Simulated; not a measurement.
# ZnSnO3 (P4/mmm)

These are results of DFT PBE, scalar-relativistic, plane waves, PAW, not measurements.

Cutoff 420 eV; k points 12×12×6 on the computed 5-atom cell (Γ-centred); Gaussian smearing, width 0.10 eV; no spin polarisation.

The structure is relaxed at this level of theory with its symmetry kept, and needn't be the ground state of this composition.

```cif
data_structure
_symmetry_space_group_name_H-M 'P4/mmm'
_symmetry_Int_Tables_number 123
_cell_length_a 3.0638
_cell_length_b 3.0638
_cell_length_c 6.2937
_cell_angle_alpha 90.000
_cell_angle_beta 90.000
_cell_angle_gamma 90.000
_cell_volume 59.08
loop_
_atom_site_label
_atom_site_type_symbol
_atom_site_symmetry_multiplicity
_atom_site_Wyckoff_symbol
_atom_site_fract_x
_atom_site_fract_y
_atom_site_fract_z
_atom_site_occupancy
Zn1 Zn 1 b 0.00000 0.00000 0.50000 1
Sn1 Sn 1 c 0.50000 0.50000 0.00000 1
O1 O 2 h 0.50000 0.50000 0.31449 1
O2 O 1 a 0.00000 0.00000 0.00000 1
```

| Quantity | Value |
| --- | --- |
| Space group | P4/mmm (No. 123) |
| Volume per atom | 11.82 Å³ |
| Formation energy from the elements' standard states (uncorrected) | -0.971 eV/atom |
| Kohn–Sham band gap | zero, with almost no states at the Fermi level |
| Density of states at the Fermi level | 0.0 states/eV per cell |
| Orbital (Löwdin) character within 0.5 eV of the Fermi level | O 2p 95 % |
| Bader charge by site (e) | Zn (1 in the cell) 1.29, Sn (1 in the cell) 2.29, O (2 in the cell) -1.14, O (1 in the cell) -1.30 |

Another cell of ZnSnO3 relaxed alike, in R3c, lies 0.52 eV/atom lower, so this cell isn't the stable form at this level.

The cell was found from a structure generator's guess, not taken from experiment. Löwdin shares on free-atom orbitals overweight diffuse shells.

Wall-clock times, where recorded: PBE single point (5 atoms), 53 s; PBE cell relaxation (2 runs, 5 to 10 atoms), 35 s to 2.7 min each. They ran on one thread of Arm Neoverse V2. Launch command: `dft run input.yaml --threads 1 --pin off --max-ram 2560MiB --backend cpu --events-out ev --progress --plain --runs-dir out`. The times give a sense of scale, and aren't a controlled comparison. The hosts were shared, and the program was a development build.
